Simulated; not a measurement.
## As-75 nuclear quadrupole resonance in AsH₃OF₆

Cell: a computed structure from the Materials Project (it need not be an observed phase), atoms as given.

Space group P-1 (No. 2); a = 4.8202, b = 6.3476, c = 7.5289 Å, α = 86.03°, β = 84.83°, γ = 80.07°.

| site | Wyckoff | site symmetry | x | y | z |
| --- | --- | --- | --- | --- | --- |
| H1 | 2i | 1 | 0.0961 | 0.3719 | 0.7256 |
| H3 | 2i | 1 | 0.0395 | 0.1362 | 0.6742 |
| H5 | 2i | 1 | 0.8728 | 0.2489 | 0.8517 |
| As | 2i | 1 | 0.4505 | 0.7656 | 0.7561 |
| O | 2i | 1 | 0.9562 | 0.2740 | 0.7281 |
| F11 | 2i | 1 | 0.3318 | 0.5222 | 0.7376 |
| F13 | 2i | 1 | 0.1807 | 0.8939 | 0.6225 |
| F15 | 2i | 1 | 0.2043 | 0.8172 | 0.9424 |
| F17 | 2i | 1 | 0.5509 | 0.0118 | 0.7744 |
| F19 | 2i | 1 | 0.7024 | 0.6387 | 0.8943 |
| F21 | 2i | 1 | 0.6780 | 0.7152 | 0.5680 |

One atom of each set is listed.

Method: Kohn–Sham DFT, r2SCAN, plane waves and PAW, scalar-relativistic, 500 eV cutoff, Γ-centred 5×4×3 k-points, Fermi–Dirac smearing 0.02 eV.

As-75: I = 3/2, Q = 311.0 mb (year-2017 value). Static lattice, zero field.

Problem. At which frequencies do the As-75 NQR lines lie?

Solution. For I = 3/2 there is one line, ν = (|C_Q|/2)(1 + η²/3)^½.

```tsv
site	atoms	V_zz (10²¹ V/m²)	C_Q (MHz)	η	line frequencies (MHz)
As	2	0.42	3.18	0.92	1.80
```

Timing: the run behind this (22 atoms in its input) took 81 s on one thread of AMD EPYC 7R43 (Zen 3). Command: `dft run input.yaml --threads 1 --pin off --max-ram 2560MiB --backend cpu --events-out ev --progress --plain --runs-dir out`. The host was shared, so the time is rough. The program was a development build.
